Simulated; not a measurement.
**SrWO4: the cell at several levels of theory**

The task here is to estimate one member of a computed series from the others.

Program: an electronic-structure code. PAW datasets, plane waves, zero pressure. Calculated at 0 K for a non-magnetic cell.

## The structure to begin with

Space group I4_1/a (No. 88), tetragonal; conventional cell a = 5.440 Å, c = 11.940 Å, 14.72 Å³ an atom. Around Sr lie 8 O at 2.58–2.62 Å; around W lie 4 O at 1.80 Å; around O lie 1 W at 1.80 Å and 2 Sr at 2.58–2.62 Å.

The structure in full:

```cif
data_structure
_symmetry_space_group_name_H-M 'I4_1/a:1'
_symmetry_Int_Tables_number 88
_cell_length_a 5.4402
_cell_length_b 5.4402
_cell_length_c 11.9399
_cell_angle_alpha 90.000
_cell_angle_beta 90.000
_cell_angle_gamma 90.000
_cell_volume 353.37
loop_
_atom_site_label
_atom_site_type_symbol
_atom_site_symmetry_multiplicity
_atom_site_Wyckoff_symbol
_atom_site_fract_x
_atom_site_fract_y
_atom_site_fract_z
_atom_site_occupancy
Sr1 Sr 4 a 0.00000 0.50000 0.25000 1
W1 W 4 b 0.50000 0.00000 0.25000 1
O1 O 16 f 0.73556 0.35783 0.08301 1
```

Set-up of the first run:

The input, input.yaml:

```yaml
crystal:
  lattice:
    - [-2.7201121709, 2.7201121709, 5.9699255756]
    - [2.7201121709, -2.7201121709, 5.9699255756]
    - [2.7201121709, 2.7201121709, -5.9699255756]
  atoms:
    - { symbol: Sr, position: [0.75, 0.25, 0.5] }
    - { symbol: Sr, position: [0.0, 0.0, 0.0] }
    - { symbol: W, position: [0.25, 0.75, 0.5] }
    - { symbol: W, position: [0.5, 0.5, 0.0] }
    - { symbol: O, position: [0.44084291, 0.81857378, 0.09339807] }
    - { symbol: O, position: [0.56857378, 0.97517571, 0.87773087] }
    - { symbol: O, position: [0.09744484, 0.69084291, 0.12226913] }
    - { symbol: O, position: [0.72517571, 0.34744484, 0.90660193] }
    - { symbol: O, position: [0.02482429, 0.90255516, 0.59339807] }
    - { symbol: O, position: [0.65255516, 0.55915709, 0.37773087] }
    - { symbol: O, position: [0.18142622, 0.27482429, 0.62226913] }
    - { symbol: O, position: [0.30915709, 0.43142622, 0.40660193] }
kpoints:
  mp_grid: { grid: [6, 6, 6] }
hamiltonian:
  xc: pbe
scf:
  occupations: { method: fermi_dirac, width: 0.02 }
relax:
  f_tol: 0.005
  cell: {}
output:
  write_density: true
  write_potential: true
  elf: true
  volumetric_format: npy
```

Command:

```bash
$ dft run input.yaml --threads 8 --pin off --max-ram 20275MiB --backend cpu --events-out ev --progress --plain --runs-dir out
```

Steps of the session up to this table: Relaxing with PBE; Relaxation with r2SCAN; Relaxing with PBEsol; Relaxation with LDA.

One table of the session follows, with a row left open; its other results are not shown here.

| level | a (Å) | c (Å) | volume (Å³/atom) |
| --- | --- | --- | --- |
| PBE | 5.488 | 12.126 | 15.215 |
| r2SCAN | 5.431 | 11.935 | 14.666 |
| PBEsol | ? | ? | ? |
| LDA | 5.338 | 11.580 | 13.751 |

**Question.** Estimate the row for PBEsol.

As computed: a (Å): 5.405; c (Å): 11.838; volume (Å³/atom): 14.411. In the column «a (Å)» it lies between LDA (5.338) and r2SCAN (5.431).

What this shows: The first relaxation changed the volume by +3.3 % from the start. The volume runs from LDA (least) to PBE (most), a spread of 10.6 %, or 3.4 % in length if all axes shared it alike.

Wall time of the runs with 12 atoms in the input: PBEsol relaxation, 21 s; PBE relaxation, 24 s; LDA relaxation, 28 s; r2SCAN relaxation, 38 s. They ran on 8 threads of AMD EPYC 7R43 (Zen 3). The times give a sense of scale, and aren't a controlled comparison. The hosts were shared, and the program was a development build.
